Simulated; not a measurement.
The system is BiO.

```
CELL_PARAMETERS angstrom
1.99990 1.15464 3.12233
-1.99990 1.15464 3.12233
0.00000 -2.30928 3.12233
ATOMIC_POSITIONS crystal
Bi 0.00727 0.00727 0.00727
O 0.26773 0.26773 0.26773
```

The cell comes from a database or a generator and needn't be the stable form of this composition.

Base run:

* Program: an electronic-structure code
* Functional: PBE
* Potentials or basis: all-electron LAPW, scalar-relativistic
* Cutoff: 295 eV
* Density cutoff: 1181 eV
* Basis error allowed: 0.001 eV/atom
* k mesh: 8 × 8 × 8
* Occupations: fermi-dirac, width 0.05 eV
* Spin: no spin polarisation

Its results: band gap on the k mesh none (metal or under the smearing width); pressure 0.4 GPa; largest force 0.014 eV/Å.

After a change of settings the same cell gave: band gap on the k mesh none (metal or under the smearing width); pressure -5.0 GPa; largest force 0.044 eV/Å. Which change was it?
A. functional from PBE to PBEsol; potentials or basis from all-electron LAPW, scalar-relativistic to all-electron LAPW, inner shells corrected to Dirac's equation
B. functional from PBE to LDA
C. occupations from fermi-dirac, width 0.05 eV to gaussian, width 0.05 eV
D. functional from PBE to PBEsol

B.

LDA binds more tightly than PBE, so the same cell stands under less pressure.

Caveats: spin-orbit coupling is left out, which moves the levels of the heavy elements; an odd number of electrons without spin polarisation forces a metal; a magnetic or distorted state may lie lower.

Not every run made on this cell is shown here.

Cost: 9 timed runs behind this (inputs of 2 atoms) took 17 to 75 s of wall time each (median 51 s), on one thread of various Arm Neoverse and Intel Xeon processors. For example: LDA band structure, 41 s; PBE band structure, 46 s; PBEsol single point, 51 s; PBE single point, 59 s; PBEsol band structure (2 runs), 73 to 75 s each. This isn't a like-for-like benchmark. The hosts were shared, and the program was a development build.
